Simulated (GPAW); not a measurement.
# TiO (P-6m2) in GPAW: convergence with k mesh

Aim: find how far k mesh must go before the results for TiO settle, at PBEsol. This setting moves, with any that are tied to it; all else stays.

Everything below comes from runs of GPAW 26.7.0. Logs are shortened: lines on timing, memory, paths and dates and some standing lists are left out, and cuts for length are marked. The log counts tension as positive stress, the text compression.

### 1 Starting point

Symmetry: P-6m2, No. 187, hexagonal system. Conventional cell: a = 3.031 Å, b = 3.031 Å, c = 3.238 Å, α = 90.00°, β = 90.00°, γ = 120.00°. Around Ti (site symmetry -6m2) lie 6 O at 2.38 Å. O (site symmetry -6m2) is surrounded by 6 Ti at 2.38 Å.

### 2 With k mesh 2 × 2 × 2

run.py reads:

```python
from ase import Atoms
from ase.dft.bandgap import bandgap
from ase.io import write
from ase.units import GPa
from gpaw import GPAW, PW, setup_paths

setup_paths.insert(0, '.')

atoms = Atoms(['Ti', 'O'],
              cell=[[3.031, 0.0, 0.0],
                    [-1.5155, 2.6249229989, 0.0],
                    [0.0, 0.0, 3.2377]],
              scaled_positions=[[0.6666666667, 0.3333333333, 0.0],
                                [0.0, 0.0, 0.5]],
              pbc=True)

calc = GPAW(mode=PW(800),
            xc='PBEsol',
            kpts={'size': (2, 2, 2), 'gamma': True},
            occupations={'name': 'fermi-dirac', 'width': 0.05},
            nbands=19,
            convergence={'density': 1e-05, 'energy': 1e-05},
            maxiter=100,
            txt='gpaw.txt')
atoms.calc = calc
energy = atoms.get_potential_energy()
forces = atoms.get_forces()
stress = atoms.get_stress()
calc.write('gs.gpw')
write('result.traj', atoms)
print(f'Energy: {energy:.6f} eV')
print('Forces (eV/A):')
print(forces.round(4))
print('Stress (GPa):', (stress / GPa).round(3))
print('Fermi level:', round(calc.get_fermi_level(), 4), 'eV')
print(f'Gap: {bandgap(calc)[0]:.4f} eV, direct: {bandgap(calc, direct=True)[0]:.4f} eV')
```

Potentials or basis: PAW data sets generated in the run's folder for this functional, pw.

Started as:

```
$ gpaw-setup -f PBEsol O Ti
$ OMP_NUM_THREADS=1 python run.py
```

gpaw.txt:

```text
__  _  _
 | _ |_)|_||  |
 |__||  | ||/\| - 26.7.0

Input parameters:
  mode=PW(ecut=800.0),
  convergence={'density': 1e-05, 'energy': 1e-05},
  kpts=MonkhorstPack(size=(2, 2, 2), gamma=True),
  maxiter=100,
  nbands=19,
  occupations=Occupations(name='fermi-dirac', width=0.05),
  xc=XC(name='PBEsol')

Diagonalizing LCAO Hamiltonian
Converting LCAO to pw mode

       O

            Ti

Atoms  # Å, Bohr magnetons
|   | symbol |        x |        y |        z |    initial magnetic moments |
|---|--------|----------|----------|----------|-----------------------------|
| 0 |     Ti | 1.515500 | 0.874974 | 0.000000 | ( 0.0000,  0.0000,  0.0000) |
| 1 |      O | 0.000000 | 0.000000 | 1.618850 | ( 0.0000,  0.0000,  0.0000) |

Unit cell  # Å
| periodic |         x |        y |        z |  lengths |     angles |
|----------|-----------|----------|----------|----------|------------|
|      yes |  3.031000 | 0.000000 | 0.000000 | 3.031000 |  90.000000 |
|      yes | -1.515500 | 2.624923 | 0.000000 | 3.031000 |  90.000000 |
|      yes |  0.000000 | 0.000000 | 3.237700 | 3.237700 | 120.000000 |

Number of symmetries: 12
Symmetry operations  # r_c * U_cc + t_c -> r_c
|    | kind |            matrix            |
|----|------|------------------------------|
|  0 |  σ   |  1, 1, 0,  0,-1, 0,  0, 0, 1 |
|  1 |  C2  |  1, 1, 0,  0,-1, 0,  0, 0,-1 |
|  2 |  E   |  1, 0, 0,  0, 1, 0,  0, 0, 1 |
|  3 |  σ   |  1, 0, 0,  0, 1, 0,  0, 0,-1 |
|  4 |  C3  |  0, 1, 0, -1,-1, 0,  0, 0, 1 |
|  5 |  S3  |  0, 1, 0, -1,-1, 0,  0, 0,-1 |
|  6 |  σ   |  0,-1, 0, -1, 0, 0,  0, 0, 1 |
|  7 |  C2  |  0,-1, 0, -1, 0, 0,  0, 0,-1 |
|  8 |  σ   | -1, 0, 0,  1, 1, 0,  0, 0, 1 |
|  9 |  C2  | -1, 0, 0,  1, 1, 0,  0, 0,-1 |
| 10 |  C3  | -1,-1, 0,  1, 0, 0,  0, 0, 1 |
| 11 |  S3  | -1,-1, 0,  1, 0, 0,  0, 0,-1 |

BZ-sampling:
  Number of BZ points: 8
  Number of IBZ points: 4

  Monkhorst-Pack size: [2, 2, 2]
  Monkhorst-Pack shift: [0.25, 0.25, 0.25]

K-points  # in reciprocal-cell coordinates
|   |                                coordinates |     weight |
|---|--------------------------------------------|------------|
| 0 | (  0.00000000,   0.00000000,   0.00000000) | 0.12500000 |
| 1 | (  0.00000000,   0.00000000,   0.50000000) | 0.12500000 |
| 2 | (  0.50000000,   0.50000000,   0.00000000) | 0.37500000 |
| 3 | (  0.50000000,   0.50000000,   0.50000000) | 0.37500000 |

Plane wave coefficients: 1328
Cutoff: 800.0 eV

Spin-components: 1 (collinear spins)
Bands:           19
Projectors:      11
Spin-degeneracy: 2
Datatype:        complex128

Parallelization:
  kpt:    1
  domain: 1
  band:   1

Density:
  Valence electrons: 18.0
  Components: 1
  Grid points: [20 20 24]
  Charge: 0.0  # |e|

Potential:
  Grid points: [20 20 24]

species:
  Ti:
    name:    Titanium
    Z:       22.0
    valence: 12
    core:    10
    charge:  0.0  # [|e|]
    compensation charges:
      type: gauss
      rc: 0.38  # [Å]
      lmax: 2
    cutoffs:
      filter: 2.23  # [Å]
      core: 1.02  # [Å]
    projectors
    | kind |    occ | energy [eV] | rcut [Å] |
    |------|--------|-------------|----------|
    |   3s |  2.000 |     -62.441 |    1.270 |
    |   4s |  2.000 |      -4.477 |    1.270 |
    |   3p |  6.000 |     -38.776 |    1.058 |
    |   4p |  0.000 |      -1.449 |    1.058 |
    |   3d |  2.000 |      -4.275 |    1.058 |
    |    d |        |      22.937 |    1.058 |

    Using partial waves for Ti as LCAO basis

  O:
    name:    Oxygen
    Z:       8.0
    valence: 6
    core:    2
    charge:  0.0  # [|e|]
    compensation charges:
      type: gauss
      rc: 0.21  # [Å]
      lmax: 2
    cutoffs:
      filter: 1.17  # [Å]
      core: 0.83  # [Å]
    projectors
    | kind |    occ | energy [eV] | rcut [Å] |
    |------|--------|-------------|----------|
    |   2s |  2.000 |     -23.808 |    0.688 |
    |   2p |  4.000 |      -8.972 |    0.598 |
    |    s |        |       3.404 |    0.688 |
    |    p |        |      18.239 |    0.598 |
    |    d |        |       0.000 |    0.619 |

    Using partial waves for O as LCAO basis

Reference energy: -25231.714584  # eV

eigensolver:
  PPCG
  Converge bands: occupied
  niter=2

density mixing:
  MSR1-Mixer
  Pratt-step length: 0.05
  Maximum mixing coefficient: 0.75
  Old densities: 10
  SVD Regularization: 0.005
  Good broyden scale: 1.0
  Trust region scale: 1.0
  Backstep threshold: 4.0
  History deletion threshold: 6.0
  Fourier metric: weight=20.0, sigma=0.015

occupation numbers:
  Fermi-Dirac:
    width: 0.0500  # eV

poisson solver:
  ecut: 6400.0  # eV

xc functional:
  name: PBEsol with 2 nearest neighbor stencil

convergence criteria:
[... 6 lines left out ...]
|iter     | |      energy | eigst |  dens |
|---------|-|-------------|-------|-------|
|iter:   1| |  -18.052097 | -0.08 |       |
|iter:   2| |  -17.562258 | -2.40 | -0.99 |
|iter:   3| |  -16.828534 | -1.54 | -1.06 |
|iter:   4| |  -16.769707 | -2.61 | -1.46 |
|iter:   5| |  -16.775020 | -3.06 | -1.71 |
|iter:   6| |  -16.773384 | -3.65 | -2.24 |
|iter:   7| |  -16.772990 | -4.58 | -2.46 |
|iter:   8| |  -16.772996 | -6.24 | -3.46 |
|iter:   9| |  -16.772998c| -7.17 | -3.92 |
|iter:  10| |  -16.772998c| -8.13c| -4.86 |
|iter:  11| |  -16.772998c| -8.67c| -5.35c|

Converged in 11 steps
Energy contributions relative to reference atoms: (reference = -25231.714584)

Energy contributions:
  Kinetic:          -5.569077
  Coulomb:           0.613871
  Zero:              0.253452
  External:          0.000000
  Xc:              -12.059319
  Entropy:          -0.023849
  Spinorbit:         0.000000
  ----------------------------
  Free energy:     -16.784922
  Extrapolated:    -16.772998

dipole moment: (-1.775041, -8.806962, -10.335247)  # |e|*Ang

Fermi level: 7.957
Eigenvalues  # (at kpt = [0.000, 0.000, 0.000])
| band index |      eig [eV] | occ [0-2] |
|------------|---------------|-----------|
|          0 |       -49.929 |     2.000 |
|          1 |       -26.377 |     2.000 |
|          2 |       -25.979 |     2.000 |
|          3 |       -25.979 |     2.000 |
|          4 |       -11.413 |     2.000 |
|          5 |         3.697 |     2.000 |
[... 9 lines left out ...]
|         15 |        21.979 |     0.000 |
|         16 |        23.605 |     0.000 |
|        ... |               |           |
|         18 |        25.562 |     0.000 |

No gap
No difference between direct/indirect transitions

Forces  # eV/Ang
|       x |       y |       z |
|---------|---------|---------|
| 0.00000 | 0.00000 | 0.00000 |  # Ti   0
| 0.00000 | 0.00000 | 0.00000 |  # O    1

Stress tensor  # eV/Ang^3
|         x |        y |        z |
|-----------|----------|----------|
|  0.248133 | 0.000000 | 0.000000 |
| -0.000000 | 0.248133 | 0.000000 |
|  0.000000 | 0.000000 | 0.304443 |

# Writing to gs.gpw (mode='')
```

stdout:

```text
Energy: -16.772998 eV
Forces (eV/A):
[[0. 0. 0.]
 [0. 0. 0.]]
Stress (GPa): [39.755 39.755 48.777  0.     0.     0.   ]
Fermi level: 7.9575 eV
Gap: 0.0000 eV, direct: 0.0000 eV
```

Wall time 4.3 s (1 thread of AMD EPYC 9R14 (Zen 4), shared host); peak memory 0.14 GiB.

What came out:

* Free energy: -16.7849 eV
* Pressure: -42.8 GPa
* Band gap on the k mesh: none (metal or under the smearing width)

### 3 With k mesh 3 × 3 × 3

Changes to run.py since step 2:

```diff
@@ -18,3 +18,3 @@
             xc='PBEsol',
-            kpts={'size': (2, 2, 2), 'gamma': True},
+            kpts={'size': (3, 3, 3), 'gamma': True},
             occupations={'name': 'fermi-dirac', 'width': 0.05},
```

Potentials or basis: PAW data sets generated in the run's folder for this functional, pw.

Started as:

```
$ gpaw-setup -f PBEsol O Ti
$ OMP_NUM_THREADS=1 python run.py
```

Run time: 4.5 s. Hardware: 1 thread of AMD EPYC 9R14 (Zen 4), shared host; peak memory 0.15 GiB.

What came out:

- Free energy: -16.5674 eV
- Pressure: -39.9 GPa
- Band gap on the k mesh: 0.24 eV, indirect (least direct gap 0.30 eV)

### 4 With k mesh 4 × 4 × 4

Changes to run.py since step 3:

```diff
@@ -18,3 +18,3 @@
             xc='PBEsol',
-            kpts={'size': (3, 3, 3), 'gamma': True},
+            kpts={'size': (4, 4, 4), 'gamma': True},
             occupations={'name': 'fermi-dirac', 'width': 0.05},
```

Started as:

```
$ gpaw-setup -f PBEsol O Ti
$ OMP_NUM_THREADS=1 python run.py
```

Wall time 5.6 s (1 thread of AMD EPYC 9R14 (Zen 4), shared host); peak memory 0.15 GiB.

Results:

* Free energy: -16.5783 eV
* Pressure: -40.0 GPa
* Band gap on the k mesh: none (metal or under the smearing width)

### 5 With k mesh 5 × 5 × 4

Changes to run.py since step 4:

```diff
@@ -18,3 +18,3 @@
             xc='PBEsol',
-            kpts={'size': (4, 4, 4), 'gamma': True},
+            kpts={'size': (5, 5, 4), 'gamma': True},
             occupations={'name': 'fermi-dirac', 'width': 0.05},
```

Started as:

```
$ gpaw-setup -f PBEsol O Ti
$ OMP_NUM_THREADS=1 python run.py
```

Run time: 6.1 s. Hardware: 1 thread of AMD EPYC 9R14 (Zen 4), shared host; peak memory 0.15 GiB.

The run converged. Its results:

| Item | Value |
| --- | --- |
| Free energy | -16.6257 eV |
| Pressure | -40.2 GPa |
| Band gap on the k mesh | none (metal or under the smearing width) |

### 6 With k mesh 6 × 6 × 5

Changes to run.py since step 5:

```diff
@@ -18,3 +18,3 @@
             xc='PBEsol',
-            kpts={'size': (5, 5, 4), 'gamma': True},
+            kpts={'size': (6, 6, 5), 'gamma': True},
             occupations={'name': 'fermi-dirac', 'width': 0.05},
```

Potentials or basis: PAW data sets generated in the run's folder for this functional, pw.

Started as:

```
$ gpaw-setup -f PBEsol O Ti
$ OMP_NUM_THREADS=1 python run.py
```

Wall time 7.3 s (1 thread of AMD EPYC 9R14 (Zen 4), shared host); peak memory 0.15 GiB.

The run converged. Its results:

```
Free energy            : -16.6302 eV
Pressure               : -40.3 GPa
Band gap on the k mesh : 0.16 eV, indirect (least direct gap 0.23 eV)
```

### 7 With k mesh 8 × 8 × 6

Changes to run.py since step 6:

```diff
@@ -18,3 +18,3 @@
             xc='PBEsol',
-            kpts={'size': (6, 6, 5), 'gamma': True},
+            kpts={'size': (8, 8, 6), 'gamma': True},
             occupations={'name': 'fermi-dirac', 'width': 0.05},
```

Started as:

```
$ gpaw-setup -f PBEsol O Ti
$ OMP_NUM_THREADS=1 python run.py
```

It took 11 s on 1 thread of AMD EPYC 9R14 (Zen 4), shared host; peak memory 0.16 GiB.

Results (log left out):

```
Free energy            : -16.6272 eV
Pressure               : -40.3 GPa
Band gap on the k mesh : none (metal or under the smearing width)
```

### 8 With k mesh 9 × 9 × 7

Changes to run.py since step 7:

```diff
@@ -18,3 +18,3 @@
             xc='PBEsol',
-            kpts={'size': (8, 8, 6), 'gamma': True},
+            kpts={'size': (9, 9, 7), 'gamma': True},
             occupations={'name': 'fermi-dirac', 'width': 0.05},
```

Started as:

```
$ gpaw-setup -f PBEsol O Ti
$ OMP_NUM_THREADS=1 python run.py
```

Wall time 12 s (1 thread of AMD EPYC 9R14 (Zen 4), shared host); peak memory 0.17 GiB.

It converged, with:

```
Free energy            : -16.6279 eV
Pressure               : -40.3 GPa
Band gap on the k mesh : 0.13 eV, direct
```

### 9 With k mesh 11 × 11 × 9

Changes to run.py since step 8:

```diff
@@ -18,3 +18,3 @@
             xc='PBEsol',
-            kpts={'size': (9, 9, 7), 'gamma': True},
+            kpts={'size': (11, 11, 9), 'gamma': True},
             occupations={'name': 'fermi-dirac', 'width': 0.05},
```

Potentials or basis: PAW data sets generated in the run's folder for this functional, pw.

Started as:

```
$ gpaw-setup -f PBEsol O Ti
$ OMP_NUM_THREADS=1 python run.py
```

Run time: 18 s. Hardware: 1 thread of AMD EPYC 9R14 (Zen 4), shared host; peak memory 0.19 GiB.

It converged, with:

| Property | Result |
| --- | --- |
| Free energy | -16.6279 eV |
| Pressure | -40.3 GPa |
| Band gap on the k mesh | none (metal or under the smearing width) |

### 10 With k mesh 13 × 13 × 11

Changes to run.py since step 9:

```diff
@@ -18,3 +18,3 @@
             xc='PBEsol',
-            kpts={'size': (11, 11, 9), 'gamma': True},
+            kpts={'size': (13, 13, 11), 'gamma': True},
             occupations={'name': 'fermi-dirac', 'width': 0.05},
```

Started as:

```
$ gpaw-setup -f PBEsol O Ti
$ OMP_NUM_THREADS=1 python run.py
```

Run time: 26 s. Hardware: 1 thread of AMD EPYC 9R14 (Zen 4), shared host; peak memory 0.22 GiB.

Results (log left out):

| Quantity | Value |
| --- | --- |
| Free energy | -16.6279 eV |
| Pressure | -40.3 GPa |
| Band gap on the k mesh | none (metal or under the smearing width) |

### 11 The series at a glance

```
      k mesh  energy less the tightest run, at zero smearing (meV/atom)  pressure (GPa)  gap on the mesh (eV)  SCF cycles  CPU time (s)  peak memory (GiB)
   2 × 2 × 2                                                     -72.74          -42.76                 0.000          11           4.2               0.14
   3 × 3 × 3                                                      31.71          -39.91                 0.238          10           4.5               0.15
   4 × 4 × 4                                                      25.66          -39.95                 0.000          10           5.6               0.15
   5 × 5 × 4                                                       1.67          -40.21                 0.000          10           6.1               0.15
   6 × 6 × 5                                                      -0.76          -40.27                 0.162          10           7.3               0.15
   8 × 8 × 6                                                       0.40          -40.28                 0.000          10            11               0.16
   9 × 9 × 7                                                       0.18          -40.28                 0.132          10            12               0.17
 11 × 11 × 9                                                       0.01          -40.29                 0.000          10            18               0.19
13 × 13 × 11                                                       0.00          -40.29                 0.000          10            26               0.22
```

Against the tightest run, the energy stays within 1 meV/atom from 6 × 6 × 5 on; the pressure stays within 0.1 GPa from 5 × 5 × 4 on; the gap on the mesh stays within 0.01 eV from 11 × 11 × 9 on. Meshes of other sizes hit other points, so gaps and Fermi surfaces needn't settle smoothly. The tightest run that finished is the yardstick and may itself not be fully converged.

Caveats: the pressure on the cell as given is tens of GPa; semilocal functionals often make such compounds metallic where correlation or magnetic order opens a gap, which also shifts bond lengths.
